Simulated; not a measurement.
**NbW: a single-point run**

The task is a single-point run on NbW. The structure is shown as the input types it.

Method: DFT, PBE, PAW with the program's default frozen-core files, scalar-relativistic.

1 further run of the same task is left out (it didn't finish).

### 1 Starting point

Symmetry: Cmmm, No. 65, orthorhombic system. Conventional cell: a = 2.588 Å, b = 3.638 Å, c = 3.679 Å, α = 90.00°, β = 90.00°, γ = 90.00°. Around Nb (site symmetry mmm) lie 4 Nb at 2.23 Å and 4 W at 2.25 Å. W (site symmetry mmm) is surrounded by 4 W at 2.23 Å and 4 Nb at 2.25 Å.

Structure file:

```cif
data_structure
_symmetry_space_group_name_H-M 'Cmmm'
_symmetry_Int_Tables_number 65
_cell_length_a 2.5879
_cell_length_b 3.6378
_cell_length_c 3.6788
_cell_angle_alpha 90.000
_cell_angle_beta 90.000
_cell_angle_gamma 90.000
_cell_volume 34.63
loop_
_atom_site_label
_atom_site_type_symbol
_atom_site_symmetry_multiplicity
_atom_site_Wyckoff_symbol
_atom_site_fract_x
_atom_site_fract_y
_atom_site_fract_z
_atom_site_occupancy
Nb1 Nb 2 a 0.00000 0.00000 0.00000 1
W1 W 2 c 0.50000 0.00000 0.50000 1
```

### 2 Running it

input.yaml reads:

```yaml
crystal:
  lattice:
    - [1.2939434, -1.81890149, 0.0]
    - [1.2939434, 1.81890149, 0.0]
    - [0.0, 0.0, 3.67879573]
  atoms:
    - { symbol: Nb, position: [0.0, 0.0, 0.0], spin: 1.0 }
    - { symbol: W, position: [0.5, 0.5, 0.5], spin: 1.0 }
magnetization:
  spin_polarized: true
kpoints:
  mp_grid: { grid: [12, 12, 7] }
scf:
  occupations: { method: fermi_dirac, width: 0.1 }
  lower_state_search: "off"
  max_iter: 50
hamiltonian:
  xc: pbe
  pseudopotentials: { kind: paw }
output:
  forces: true
  stress: true
  eigenvalues: true
  populations: true
```

Run with:

```bash
$ dft run input.yaml --threads 1 --pin off --max-ram 3072MiB --backend cpu --events-out ev --progress --plain --runs-dir out
```

Q: Will this input give a usable result? If not, why, and what should change?

The program finished normally, with warnings (seeded moment not kept). It gives a pressure of 577 GPa, which is large; a structure far from rest gives such values too, whatever the setting.

All distances are much too short, so cores begin to overlap. The shortest distance in the input is 2.23 Å.

Remedy: use the intended lattice or bond lengths.

Cost: of two timed runs behind this (inputs of 2 atoms), the shorter needed 7 s of wall time and the longer 13 s, on one thread of Arm Neoverse V1. The hosts were shared with other jobs. The program was a development build.
